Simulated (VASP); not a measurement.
Crystal: InPt.

```xyz
2
Lattice="1.5824 0.9136 4.3286 -1.5824 0.9136 4.3286 0.0000 -1.8272 4.3286" Properties=species:S:1:pos:R:3 pbc="T T T"
Pt    0.0000    0.0000    0.0000
In    0.0000    0.0000    6.4930
```

The cell comes from a database or a generator and needn't be the stable form of this composition.

Base run:

```yaml
Program: VASP 6.6.1
Functional: r2SCAN
Potentials_or_basis: VASP PAW PBE potentials, release 64 (Pt, In_d)
Cutoff: 520 eV
k_mesh: 10 × 10 × 10
Occupations: fermi-dirac, width 0.05 eV
Spin: no spin polarisation
```

Its results: pressure -4.2 GPa.

Question: The run is repeated on the same cell with these changes: functional from r2SCAN to SCAN. What comes out?

Answer: Pressure -9.6 GPa.

Caveats: the PAW data sets were made with another functional, which shifts forces and pressure a little.

Wall time of the runs with 2 atoms in the input: r2SCAN band structure, 16 min; SCAN band structure, 20 min. They ran on one MPI rank of AMD EPYC 9R45 (Zen 5). Each time covers all that its run computed. The hosts were shared with other jobs.
